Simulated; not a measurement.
Theory: DFT PBE, scalar-relativistic, plane waves, PAW. Settings: cutoff 420 eV, Γ-centred meshes spaced at most about 0.3 Å⁻¹, and about 0.25 Å⁻¹ or finer for metals (2π included), Gaussian smearing. Spin is collinear.

All energies are static (0 K, no zero-point motion).

Question: Order these relaxed structures of MnMoN2 by energy, lowest first, with the energy over the lowest of them.
A.
(parallel moments up to 2.2 μB)
Space group P6_3/mmc (No. 194). a = 2.850 Å, b = 2.850 Å, c = 10.632 Å, α = 90.00°, β = 90.00°, γ = 120.00°
```
atom  site  symmetry       x       y       z
  Mn    2a      -3m. 0.0000  0.0000  0.0000
  Mo    2b      -6m2  0.0000  0.0000  0.7500
   N    4f       3m. 0.6667  0.3333  0.8791
```

B.
(opposed, unequal moments (Mn +3.4, Mo -0.4 μB))
Space group P4/mmm (No. 123). a = 3.593 Å, b = 3.593 Å, c = 5.106 Å, α = 90.00°, β = 90.00°, γ = 90.00°
| atom | site | symmetry | x | y | z |
| --- | --- | --- | --- | --- | --- |
| Mn | 1a | 4/mmm | 0.0000 | 0.0000 | 0.0000 |
| Mo | 1c | 4/mmm | 0.5000 | 0.5000 | 0.0000 |
| N | 2h | 4mm | 0.5000 | 0.5000 | 0.3850 |

Answer: A (0 meV/atom), B (909 meV/atom). Counting N atoms around Mn and Mo (those within 1.25 times the shortest such distance or 1.15 times the sum of covalent radii, 1.27 where that leaves under three; the shortest distance is added where it exceeds 1.18 times the sum of covalent radii): A has Mn 6, Mo 6; B has Mn 8 from 3.2 Å, Mo 2. B holds N–N pairs (shortest 1.17 Å); in A the shortest N–N distance is 2.74 Å. Origin: A, reached from a Materials Project cell; B, invented.

Another magnetic order may lie lower. Cells relaxed within their symmetry can be saddle points. Some structure types and database cells were kept out of the candidates from the start, so a known form may be missing.
